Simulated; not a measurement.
# Te2Mo: relaxation of cell and atoms with PBEsol+D4

Aim: the relaxation of cell and atoms of Te2Mo with PBEsol+D4.

Everything below comes from runs of the program. Logs are shortened: lines on timing, memory, paths and dates and some standing lists are left out, and cuts for length are marked.

## (1) The structure

The cell holds a slab with vacuum, 12 atoms: a = 3.561 Å, b = 3.561 Å, c = 38.990 Å, α = 90.00°, β = 90.00°, γ = 120.00°.

## (2) Relaxation of cell and atoms, PBEsol+D4

File input.yaml:

```yaml
crystal:
  lattice:
    - [3.5613831954, 0.0, 0.0]
    - [-1.7806915977, 3.0842483198, 0.0]
    - [0.0, 0.0, 38.99026814]
  atoms:
    - { symbol: Te, position: [0.3333333333, 0.6666666667, 0.32822317] }
    - { symbol: Te, position: [0.3333333333, 0.6666666667, 0.95181809] }
    - { symbol: Te, position: [0.6666666667, 0.3333333333, 0.14008092] }
    - { symbol: Te, position: [0.6666666667, 0.3333333333, 0.76363067] }
    - { symbol: Te, position: [0.6666666667, 0.3333333333, 0.04818191] }
    - { symbol: Te, position: [0.6666666667, 0.3333333333, 0.67177683] }
    - { symbol: Te, position: [0.3333333333, 0.6666666667, 0.23636933] }
    - { symbol: Te, position: [0.3333333333, 0.6666666667, 0.85991908] }
    - { symbol: Mo, position: [0.6666666667, 0.3333333333, 0.282338] }
    - { symbol: Mo, position: [0.6666666667, 0.3333333333, 0.90585884] }
    - { symbol: Mo, position: [0.3333333333, 0.6666666667, 0.09414116] }
    - { symbol: Mo, position: [0.3333333333, 0.6666666667, 0.717662] }
hamiltonian:
  xc: pbesol
  pseudopotentials: { kind: paw }
  dispersion: d4
kpoints:
  mp_grid: { grid: [9, 9, 1] }
scf:
  occupations: { method: fermi_dirac, width: 0.05 }
output:
  forces: true
  stress: true
  eigenvalues: true
relax:
  f_tol: 0.01
  max_steps: 40
  cell: { stress_tol: 0.05 }
```

Potentials or basis: built-in PAW.

Started as:

```
dft run input.yaml --threads 4 --pin off --max-ram 11264MiB --backend cpu --events-out ev --progress --plain --runs-dir out
```

Log:

```text
Warning: RAYON_NUM_THREADS=4 ignored (pool sized by the plan → 4); use --threads N
Engine: dft, aarch64-unknown-linux-gnu
Pseudopotentials: kind: paw
Pseudopotential: Te, paw, valence charge 16, recommended cutoff 420 eV (normal), Te.paw
Pseudopotential: Mo, paw, valence charge 14, recommended cutoff 420 eV (normal), Mo.paw
Functional definition: PBEsol
  exchange = pbesol_x
  correlation = pbesol_c
Crystal: 12 atoms, lattice volume = 428.277 Å³
Basis set: ecut = 420 eV, 8237 PW (Γ), exchange–correlation on 48×48×540 points (8 copies of the dense FFT grid, shifted against one another)
[... 662 lines left out ...]
  k-point 1: bands = ["-47.2110", "-47.2110", "-47.2110", "-47.2110", "-23.1968", "-23.1963", "-23.1963", "-23.1959", "-23.1947", "-23.1943", "-23.1943", "-23.1939", "-23.1878", "-23.1874", "-23.1874", "-23.1870", "-23.1823", "-23.1820", "-23.1820", "-23.1817", "-23.1348", "-23.1344", "-23.1333", "-23.1332", "-23.1332", "-23.1332", "-23.1315", "-23.1311", "-23.1266", "-23.1248", "-23.1248", "-23.1234", "-23.1231", "-23.1211", "-23.1211", "-23.1196", "-23.1135", "-23.1127", "-23.1127", "-23.1118", "-23.1046", "-23.1035", "-23.1034", "-23.1025", "-21.4269", "-21.4269", "-21.4269", "-21.4269", "-21.2598", "-21.2598", "-21.2598", "-21.2597", "-21.2436", "-21.2436", "-21.2436", "-21.2436", "0.2710", "0.4306", "0.4318", "0.7672", "1.0350", "1.4861", "1.4872", "1.7742", "7.3983", "7.9862", "7.9880", "9.0741", "9.8926", "11.1048", "11.1059", "11.2612", "11.3152", "11.3160", "11.3161", "11.8152", "11.8335", "11.8336", "11.8550", "11.8853", "12.2266", "12.2639", "12.2641", "12.2858", "12.2986", "12.3764", "12.3766", "12.4440", "13.3195", "13.3992", "13.4007", "13.5582", "15.9533", "15.9536", "15.9604", "15.9675", "16.0667", "16.1418", "16.1421", "16.1485", "16.2719", "16.3812", "16.3824", "16.5494", "16.7521", "16.8645", "16.8649", "16.9191", "20.1205", "20.4572", "20.4576"]
  k-point 2: bands = ["-47.2075", "-47.2075", "-47.2075", "-47.2075", "-23.1950", "-23.1946", "-23.1946", "-23.1940", "-23.1935", "-23.1930", "-23.1929", "-23.1926", "-23.1866", "-23.1863", "-23.1862", "-23.1859", "-23.1747", "-23.1744", "-23.1744", "-23.1741", "-23.1374", "-23.1361", "-23.1358", "-23.1358", "-23.1357", "-23.1357", "-23.1352", "-23.1342", "-23.1334", "-23.1332", "-23.1330", "-23.1323", "-23.1240", "-23.1218", "-23.1218", "-23.1201", "-23.1096", "-23.1093", "-23.1092", "-23.1089", "-23.1001", "-23.0992", "-23.0991", "-23.0982", "-21.4023", "-21.4023", "-21.4023", "-21.4022", "-21.3098", "-21.3098", "-21.3098", "-21.3097", "-21.2531", "-21.2530", "-21.2530", "-21.2530", "0.8046", "0.9514", "0.9526", "1.2835", "1.4428", "1.8629", "1.8638", "2.1066", "7.9378", "8.4311", "8.4328", "9.4921", "9.6454", "10.1938", "10.2139", "10.2144", "10.4443", "10.6860", "10.6868", "10.7806", "11.7042", "11.7527", "11.7529", "11.8130", "11.9307", "12.0467", "12.0470", "12.1951", "12.2483", "12.2484", "12.2899", "12.3110", "12.6460", "12.7034", "12.7036", "12.8668", "14.8461", "15.1267", "15.1269", "15.3693", "15.4918", "15.5235", "15.7109", "15.7119", "15.8805", "15.8814", "16.0180", "16.2679", "16.6388", "17.0047", "17.0056", "17.2552", "19.8353", "19.8404", "19.8410"]
  k-point 11: bands = ["-47.1991", "-47.1991", "-47.1991", "-47.1991", "-23.2058", "-23.2058", "-23.2056", "-23.2056", "-23.1799", "-23.1789", "-23.1789", "-23.1779", "-23.1707", "-23.1707", "-23.1705", "-23.1705", "-23.1703", "-23.1700", "-23.1699", "-23.1696", "-23.1546", "-23.1530", "-23.1530", "-23.1509", "-23.1403", "-23.1403", "-23.1401", "-23.1401", "-23.1308", "-23.1281", "-23.1281", "-23.1280", "-23.1280", "-23.1277", "-23.1277", "-23.1258", "-23.1052", "-23.1052", "-23.1049", "-23.1049", "-23.0896", "-23.0896", "-23.0894", "-23.0894", "-21.3760", "-21.3760", "-21.3759", "-21.3759", "-21.3442", "-21.3442", "-21.3441", "-21.3441", "-21.3284", "-21.3283", "-21.3283", "-21.3282", "2.9242", "2.9242", "2.9248", "2.9248", "3.0717", "3.0717", "3.0724", "3.0724", "8.3168", "8.4439", "8.4447", "8.5480", "8.5480", "8.5929", "8.5929", "8.6806", "8.9849", "9.2818", "9.2824", "9.4728", "9.5460", "9.5460", "9.8143", "9.8143", "10.3314", "10.3314", "10.7926", "10.7926", "11.3682", "11.3682", "11.6383", "11.6383", "13.0799", "13.2079", "13.2084", "13.4384", "14.3781", "14.5648", "14.5648", "14.5813", "14.5813", "14.9972", "14.9985", "15.6985", "15.8492", "15.8492", "15.9637", "15.9637", "17.1735", "17.1735", "17.5011", "17.5011", "17.6609", "18.5598", "18.5607"]
--- Relaxed structure (34 steps of the walk, 34 accepted, 1 SCFs on fresh bases) ---
  F+E_penalty+E_count = -74809.45338502 eV   max|allowed force component| = 4.014e-3 eV/Å   (the final SCF, on the basis selected at the relaxed cell)
  cell:  # Å, volume = 281.0361 Å³
    - [3.4605892297058958, -1.5296528621213702e-32, -8.786090747918689e-17]
    - [-1.7302946148529479, 2.996958184988128, 4.3930453739593407e-17]
    - [-9.61907257291835e-16, -3.1654892680309973e-31, 27.09763191135079]
  atoms:
    - { symbol: Te, position: [0.33333333333333337, 0.6666666666666666, 0.44188735952303304] }
    - { symbol: Te, position: [0.3333333333333333, 0.6666666666666666, 0.9418163548705578] }
    - { symbol: Te, position: [0.6666666666666666, 0.3333333333333333, 0.19185027431338786] }
    - { symbol: Te, position: [0.6666666666666667, 0.3333333333333333, 0.6917768029121452] }
    - { symbol: Te, position: [0.6666666666666666, 0.3333333333333333, 0.05818364512944228] }
    - { symbol: Te, position: [0.6666666666666666, 0.3333333333333333, 0.5581126404769667] }
    - { symbol: Te, position: [0.3333333333333334, 0.6666666666666666, 0.30822319708785456] }
    - { symbol: Te, position: [0.33333333333333326, 0.6666666666666666, 0.8081497256866117] }
    - { symbol: Mo, position: [0.6666666666666666, 0.3333333333333333, 0.37505522875588665] }
    - { symbol: Mo, position: [0.6666666666666666, 0.3333333333333333, 0.8749829725451785] }
    - { symbol: Mo, position: [0.33333333333333337, 0.6666666666666666, 0.1250170274548211] }
    - { symbol: Mo, position: [0.33333333333333326, 0.6666666666666666, 0.6249447712441132] }
```

It took 8.6 min on 4 threads of Arm Neoverse V1, shared host; peak memory 1.5 GiB.

Results:

| Property | Result |
| --- | --- |
| Free energy | -74809.4534 eV |
| Relaxed volume | 23.42 Å³/atom |
| Relaxed cell | a = 3.461 Å, b = 3.461 Å, c = 27.098 Å, α = 90.00°, β = 90.00°, γ = 120.00° |
| Space group after relaxing (to 0.05 Å) | P6_3/mmc (No. 194) |
| Energy gained by relaxing | 76.4 meV/atom |
| Ionic steps | 35 |
| Largest force after relaxing | 0.004 eV/Å |
| Band gap on the k mesh | 0.59 eV, indirect (least direct gap 0.94 eV) |

Forces on the atoms (eV/Å):
```
Te   0.000  0.000  0.002
Te   0.000  0.000  0.004
Te   0.000  0.000  0.004
Te   0.000  0.000  0.004
Te   0.000  0.000 -0.004
Te   0.000  0.000 -0.002
Te   0.000  0.000 -0.004
Te   0.000  0.000 -0.004
Mo   0.000  0.000 -0.001
Mo   0.000  0.000  0.000
Mo   0.000  0.000  0.000
Mo   0.000  0.000  0.001
```

The path:
| step | energy change (eV) | largest force (eV/Å) | volume (Å³) |
| --- | --- | --- | --- |
| 1 | 0.0000 | 0.2415 | 428.28 |
| 2 | -0.2248 | 0.5811 | 379.44 |
| 3 | -0.4988 | 0.0475 | 384.58 |
| 4 | -0.5181 | 0.0051 | 378.85 |
| 5 | -0.5183 | 0.0113 | 379.07 |
| 6 | -0.5183 | 0.0011 | 378.92 |
| 7 | -0.5184 | 0.0117 | 378.61 |
| 8 | -0.5185 | 0.0263 | 377.88 |
| 9 | -0.5188 | 0.0378 | 376.63 |
| 10 | -0.5201 | 0.0584 | 370.93 |
| 11 | -0.5217 | 0.0514 | 365.50 |
| 12 | -0.5233 | 0.0450 | 359.92 |
| 13 | -0.5251 | 0.0415 | 355.26 |
| 14 | -0.5264 | 0.0665 | 349.57 |
| 15 | -0.5278 | 0.1006 | 344.72 |
| 16 | -0.5323 | 0.1255 | 340.93 |
| 17 | -0.5351 | 0.0727 | 333.52 |
| 18 | -0.5385 | 0.1327 | 333.33 |
| 19 | -0.5486 | 0.0596 | 326.24 |
| 20 | -0.5562 | 0.0485 | 322.91 |
| 21 | -0.5630 | 0.0838 | 317.30 |
| 22 | -0.5788 | 0.1119 | 313.40 |
| 23 | -0.5957 | 0.0384 | 310.62 |
| 24 | -0.6129 | 0.0502 | 304.23 |
| 25 | -0.6376 | 0.1084 | 304.61 |
| 26 | -0.6655 | 0.0744 | 296.04 |
| 27 | -0.7105 | 0.0572 | 294.56 |
| 28 | -0.7580 | 0.1151 | 290.21 |
| 29 | -0.8123 | 0.1189 | 286.71 |
| 30 | -0.8684 | 0.1240 | 283.11 |
| 31 | -0.9064 | 0.1871 | 282.85 |
| 32 | -0.9118 | 0.1057 | 277.58 |
| 33 | -0.9260 | 0.0144 | 281.59 |
| 34 | -0.9266 | 0.0032 | 281.04 |
| 35 | -0.9165 | 0.0040 | 281.04 |

Final structure:
```cif
data_structure
_symmetry_space_group_name_H-M 'P 1'
_symmetry_Int_Tables_number 1
_cell_length_a 3.4606
_cell_length_b 3.4606
_cell_length_c 27.0976
_cell_angle_alpha 90.000
_cell_angle_beta 90.000
_cell_angle_gamma 120.000
_cell_volume 281.04
loop_
_atom_site_label
_atom_site_type_symbol
_atom_site_fract_x
_atom_site_fract_y
_atom_site_fract_z
_atom_site_occupancy
Te1 Te 0.33333 0.66667 0.44189 1
Te2 Te 0.33333 0.66667 0.94182 1
Te3 Te 0.66667 0.33333 0.19185 1
Te4 Te 0.66667 0.33333 0.69178 1
Te5 Te 0.66667 0.33333 0.05818 1
Te6 Te 0.66667 0.33333 0.55811 1
Te7 Te 0.33333 0.66667 0.30822 1
Te8 Te 0.33333 0.66667 0.80815 1
Mo1 Mo 0.66667 0.33333 0.37506 1
Mo2 Mo 0.66667 0.33333 0.87498 1
Mo3 Mo 0.33333 0.66667 0.12502 1
Mo4 Mo 0.33333 0.66667 0.62494 1
```

Caveat: the volume moved by over 15 %; odd divisions of the mesh miss points on the zone boundary, where band edges often lie, so the gap on the mesh can be too wide; the plane-wave basis is chosen anew once the cell has moved, so the energies of steps on either side of that aren't comparable; spin-orbit coupling is left out, which moves the levels of the heavy elements; the PAW data sets come from PBE, with cores solved anew for the run's functional, which leaves a small shift of forces and pressure.
